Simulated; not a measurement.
A run on FeCo₃ that went wrong

Intended: FeCo₃, PBEsol, plane waves and PAW. The input:

```yaml
crystal:
  lattice:
    - [2.46601, 0.0, 0.0]
    - [0.0, 2.46601, 0.0]
    - [0.0, 0.0, 7.063459]
  atoms:
    - { symbol: Fe, position: [0.0, 0.0, 0.0], spin: 2.67 }
    - { symbol: Co, position: [0.5, 0.5, 0.745404], spin: 1.82 }
    - { symbol: Co, position: [0.0, 0.0, 0.5], spin: 1.9 }
    - { symbol: Co, position: [0.5, 0.5, 0.254596], spin: 1.82 }
basis:
  ecutwfc: 420
kpoints:
  mp_grid: { grid: [16, 16, 6] }
hamiltonian:
  xc: hse
scf:
  occupations: { method: gaussian, width: 0.1 }
output:
  forces: true
  stress: true
  eigenvalues: true
  populations: true
magnetization:
  spin_polarized: true
```

Command:

```bash
dft run input.yaml --threads 1 --pin off --max-ram 2560MiB --backend cpu --events-out ev --progress --plain --runs-dir out
```

Output, shortened:

```text
Error: YAML parse error: error: line 16 column 7: hamiltonian.xc: unknown variant `hse`, expected one of `lda`, `lda-pw`, `pw92`, `pbe`, `pbesol`, `rpbe`, `revpbe`, `blyp`, `pbe0`, `revpbe0`, `b3lyp`, `b3lyp5`, `hse06`, `wpbeh`, `hiss`, `lc_wpbe`, `cam_b3lyp`, `hf`, `r2scan`, `r2scanh`, `r2scan0`, `r2scan50`
  --> <input>:16:7
   |
14 |   mp_grid: { grid: [16, 16, 6] }
15 | hamiltonian:
16 |   xc: hse
   |       ^ hamiltonian.xc: unknown variant `hse`, expected one of `lda`, `lda-pw`, `pw92`, `pbe`, `pbesol`, `rpbe`, `revpbe`, `blyp`, `pbe0`, `revpbe0`, `b3lyp`, `b3lyp5`, `hse06`, `wpbeh`, `hiss`, `lc_wpbe`, `cam_b3lyp`, `hf`, `r2scan`, `r2scanh`, `r2scan0`, `r2scan50`
17 | scf:
18 |   occupations: { method: gaussian, width: 0.1 }
   |
```

**Question.** What is the cause?
A. Too few SCF iterations allowed
B. Lattice vectors in bohr read as angstrom
C. A functional's name that the program doesn't know
D. No empty bands beside a smearing
E. Starting moments without spin polarisation

**Answer.** C. The name isn't in the program's list. The cure is a listed name.

Fix (which also takes the starting moments of the reference run):

```diff
 crystal:
   atoms:
-    - { symbol: Fe, position: [0.0, 0.0, 0.0], spin: 2.67 }
-    - { symbol: Co, position: [0.5, 0.5, 0.745404], spin: 1.82 }
-    - { symbol: Co, position: [0.0, 0.0, 0.5], spin: 1.9 }
-    - { symbol: Co, position: [0.5, 0.5, 0.254596], spin: 1.82 }
+    - { symbol: Fe, position: [0.0, 0.0, 0.0], spin: 2.76 }
+    - { symbol: Co, position: [0.5, 0.5, 0.745404], spin: 1.86 }
+    - { symbol: Co, position: [0.0, 0.0, 0.5], spin: 1.91 }
+    - { symbol: Co, position: [0.5, 0.5, 0.254596], spin: 1.86 }
 hamiltonian:
-  xc: hse
+  xc: pbesol
```

With the mended input the run converges and gives site moments (μB) Fe +2.43, Co +1.66 (×2), Co +1.73, a pressure of -2.63 GPa.

The mended run took 39 s on 1 thread of Intel(R) Xeon(R) 6975P-C (Granite Rapids), with other jobs on the host, peak memory 0.88 GiB.